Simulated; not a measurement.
ZnCu: changes ranked by their effect on the pressure

```
CELL_PARAMETERS angstrom
2.92055 0.00000 0.00000
0.00000 2.92055 0.00000
0.00000 0.00000 2.92055
ATOMIC_POSITIONS crystal
Zn 0.50000 0.50000 0.50000
Cu 0.00000 0.00000 0.00000
```

Atom numbers follow the list: Zn1, Cu2.

The cell is the one relaxed in the Materials Project (mp-987), not relaxed further here; entries there can be hypothetical.

These are results of DFT, r2SCAN, all-electron LAPW, scalar-relativistic, not measurements.

Numerical set-up: a Γ-centred 12×12×12 k mesh, Fermi–Dirac smearing of 0.05 eV, basis error target 1 meV/atom, no spin polarisation.

In this reference run the pressure is -0.1 GPa (positive in compression). Each change below is made alone, on the same k mesh, with fractional coordinates held unless an atom is moved; x, y and z are the Cartesian axes.

(1) Order the changes by the shift of the pressure, most negative first.
A. atom 2 (Cu) moved by (0.0000, 0.0000, 0.1200) Å
B. volume scaled by 1.03
C. volume scaled by 0.97
D. z strained by +1.5 % at fixed volume

Answers

(1) B (-3.6 GPa), D (0.0 GPa), A (+0.9 GPa), C (+4.4 GPa).

Cost: 5 timed runs behind this (inputs of 2 atoms) took 12 to 85 s of wall time each (median 15 s), on one thread of AMD EPYC 7R43 (Zen 3), where recorded. Some hosts were shared with other jobs. The program was a development build.
